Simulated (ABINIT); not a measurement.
Crystal: NaBi.

```
Bi Na
1.0
     3.40520    0.00000    0.00000
     0.00000    3.40520    0.00000
     0.00000    0.00000    4.86714
Bi Na
1 1
Direct
  0.00000 0.00000 0.00000
  0.50000 0.50000 0.50000
```

The cell is a database's computed one.

Base run:

| Item | Value |
| --- | --- |
| Program | ABINIT 10.8.3 (patched build) |
| Functional | PBE |
| Potentials or basis | JTH PAW PBE v2.0 |
| Cutoff | 1088 eV |
| k mesh | 6 × 6 × 5 |
| Occupations | fermi-dirac, width 0.05 eV |
| Spin | no spin polarisation |

Its results: band gap on the k mesh none (metal or under the smearing width); pressure 1.0 GPa.

Task: After a change of settings the same cell gave: band gap on the k mesh none (metal or under the smearing width); pressure 1.5 GPa. Which change was it?
A. functional from PBE to PBEsol
B. functional from PBE to PBEsol; k mesh from 6 × 6 × 5 to 3 × 3 × 2
C. k mesh from 6 × 6 × 5 to 3 × 3 × 2
D. functional from PBE to PBEsol; k mesh from 6 × 6 × 5 to 5 × 5 × 4

Result: C.

Caveats: some runs use coarse meshes; spin-orbit coupling is left out, which moves the levels of the heavy elements.

Wall time of the runs with 2 atoms in the input: PBE single point (3 runs), 18 to 79 s each; PBEsol single point (3 runs), 24 to 86 s each. They ran on one thread of Arm Neoverse V1. Launch command: `abinit run.abi > log 2>&1`. The times give a sense of scale, and aren't a controlled comparison. The hosts were shared with other jobs, which can slow a run.
